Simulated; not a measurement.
A 4-atom cell of AlGaAs2 (R3m) from a materials database (r2SCAN geometry), in the program:

```cif
data_structure
_symmetry_space_group_name_H-M 'R3m:H'
_symmetry_Int_Tables_number 160
_cell_length_a 4.0131
_cell_length_b 4.0131
_cell_length_c 19.6386
_cell_angle_alpha 90.000
_cell_angle_beta 90.000
_cell_angle_gamma 120.000
_cell_volume 273.91
loop_
_atom_site_label
_atom_site_type_symbol
_atom_site_symmetry_multiplicity
_atom_site_Wyckoff_symbol
_atom_site_fract_x
_atom_site_fract_y
_atom_site_fract_z
_atom_site_occupancy
Al1 Al 3 a 0.66667 0.33333 0.33300 1
Ga1 Ga 3 a 0.33333 0.66667 0.16685 1
As1 As 3 a 0.00000 0.00000 0.12486 1
As2 As 3 a 0.33333 0.66667 0.29195 1
```

G0W0@r2SCAN with 343 empty bands, a screening cutoff of 140 eV and a 4×4×4 mesh (PAW, contour deformation) gives 1.920 eV over the mesh points, from an r2SCAN gap of 1.337 eV; it sums over 366 bands with 337 plane waves in the screening and a wave cutoff of 500 eV. No extrapolation in bands, cutoff or mesh was made for G0W0. No spin polarisation and no zero-point or thermal motion.

(1) Estimate the gap with starting point HSE06.

(2) Estimate the gap with starting point LDA.

Answers

(1) 2.080 eV (+0.160 eV), from a Kohn-Sham gap of 1.745 eV.

(2) 1.551 eV (-0.369 eV), from a Kohn-Sham gap of 0.669 eV.

Spin-orbit coupling is left out.

With a shallow d shell on the cation, G0W0 converges slowly in bands and cutoff, so these values are in doubt.

Timing: 3 timed runs behind this (inputs of 4 atoms) needed 10 to 15 min of wall time each, on 2 threads of Arm Neoverse V1. Launch command: `dft run input.yaml --threads 2 --pin off --max-ram 3686MiB --backend cpu --events-out ev --progress --plain --runs-dir out`. The hosts were shared with other jobs. The program was a development build.
